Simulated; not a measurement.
# How far is PAW off for TaS₂?

```
Ta S
1.0
     3.34714    0.00000    0.00000
    -1.67357    2.89871    0.00000
     0.00000    0.00000   12.09700
Ta S
2 4
Direct
  0.00000 0.00000 0.25000
  0.00000 0.00000 0.75000
  0.33333 0.66667 0.12120
  0.66667 0.33333 0.62120
  0.33333 0.66667 0.37880
  0.66667 0.33333 0.87880
```

Atoms are numbered in the order listed.

The cell is COD entry 9007815, as deposited and not checked against the literature; nothing was relaxed. The listed cell was then made from it by scaling, straining or moving an atom.

Spin–orbit coupling is left out, though it moves levels of the heavy atoms by tenths of an eV or more.

Methods: DFT, PBE, PAW with the program's default frozen-core files, scalar-relativistic; DFT, PBE, all-electron PAW with datasets made for the crystal, scalar-relativistic; DFT, PBE, all-electron LAPW, scalar-relativistic.

For PAW: a Γ-centred 7×7×2 k mesh, Fermi–Dirac smearing of 0.01 eV, cutoff 420 eV, no spin polarisation; the mesh is coarse along some axis. The crystal-made all-electron datasets (AE datasets) take a cutoff of 400 eV at this cell. LAPW targets a basis error of 0.5 meV/atom. The runs share mesh, smearing and spin set-up. Plane-wave (PAW) pressures include the program's estimate of the Pulay term.

Stress and pressure are positive in compression.

The change that made this cell: equal xx and yy strain of +1 %.

No spin–orbit coupling: at heavy atoms the gradients can be off by tens of per cent for that reason.

In a metal, gradients converge slowly with the k mesh: the values move by tens of per cent from one mesh to another, at times in sign, so only the comparison on one mesh counts.

```tsv
quantity	PAW	AE datasets	LAPW
pressure (GPa)	?	0.47	0.47
stress xx (GPa)	?	-0.26	-0.26
stress zz (GPa)	1.86	1.92	1.92
force on S3, z (eV/Å)	0.080	0.074	0.075
field gradient Vzz at Ta1 (10²¹ V/m²)	?	-15.90	–
field gradient Vzz at S3 (10²¹ V/m²)	-3.69	-3.69	–
```

Task: Give the missing entry: row "stress xx (GPa)", column "PAW".

Result: -0.32.

Task: Fill in "PAW" for the row "pressure (GPa)".

Result: 0.41.

Task: Fill in "PAW" for the row "field gradient Vzz at Ta1 (10²¹ V/m²)".

Result: -16.49.

Timing: 3 timed runs behind this (inputs of 6 atoms) needed 2.8 to 59 s of wall time each, on 2 threads of Arm Neoverse V2. Launch command: `dft run input.yaml --threads 2 --pin off --max-ram 8192MiB --backend cpu --events-out ev --progress --plain --runs-dir out`. The hosts were shared, so the times are rough. The program was a development build.
